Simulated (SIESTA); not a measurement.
The system is TiCo3.

```
Co Ti
1.0
     3.57100    0.00000    0.00000
     0.00000    3.57100    0.00000
     0.00000    0.00000    3.57100
Co Ti
3 1
Direct
  0.50000 0.50000 0.00000
  0.50000 0.00000 0.50000
  0.00000 0.50000 0.50000
  0.00000 0.00000 0.00000
```

| Property | Result |
| --- | --- |
| Program | SIESTA 5.4.2 |
| Task | single point |
| Functional | PBE |
| Potentials or basis | PseudoDojo 0.4 standard (PBE files) |
| Basis | DZP (energy shift 0.003 Ry; two zetas on semicore shells) |
| Grid cutoff | 800 Ry |
| Energy shift | 0.003 Ry |
| k mesh | 8 × 8 × 8 |
| Occupations | fermi-dirac, width 0.05 eV |
| Spin | collinear spin, ferromagnetic start |
| Starting moments | [2.0, 2.0, 2.0, 1.0] μB |

On this cell: pressure 6.5 GPa; largest force zero by symmetry; net moment 2.62 μB per cell; site moments Co +1.10; Ti -0.69 μB; band gap on the k mesh none (metal or under the smearing width).

The same run follows on a disturbed copy (atoms moved at random, drawn with an rms of 0.05 Å):

```
Co Ti
1.0
     3.57100    0.00000    0.00000
     0.00000    3.57100    0.00000
     0.00000    0.00000    3.57100
Co Ti
3 1
Direct
  0.49342 0.50418 0.99762
  0.50456 0.99493 0.50257
  0.98647 0.50451 0.50420
  0.99035 0.00926 0.98876
```

Problem. What changes?

Solution. The energy (extrapolated to zero smearing) moves by +10.0 meV/atom; pressure 6.7 GPa; largest force 0.708 eV/Å; net moment 2.61 μB per cell; site moments Co +1.10; Ti -0.68 μB; band gap on the k mesh none (metal or under the smearing width).

Forces in eV/Å, atoms in the order of the input:
```
Co  -0.146 -0.035  0.189
Co  -0.566  0.246 -0.347
Co   0.358 -0.052 -0.410
Ti   0.353 -0.161  0.562
```

Stress tensor (GPa, compression positive):
```
 6.69 -0.18  0.20
-0.18  6.70 -0.04
 0.20 -0.04  6.67
```

Caveats: short orbitals over semicore shells can move pressures by several GPa; the basis of atomic orbitals isn't converged, which shifts pressures, moduli and gaps.

Of two timed runs behind this (PBE single point; inputs of 4 atoms), the shorter needed 5.8 min of wall time and the longer 5.9 min, on one thread of Arm Neoverse V2. Launch command: `siesta < TiCo3.fdf > TiCo3.out 2>&1`. The hosts were shared, so the times are rough.
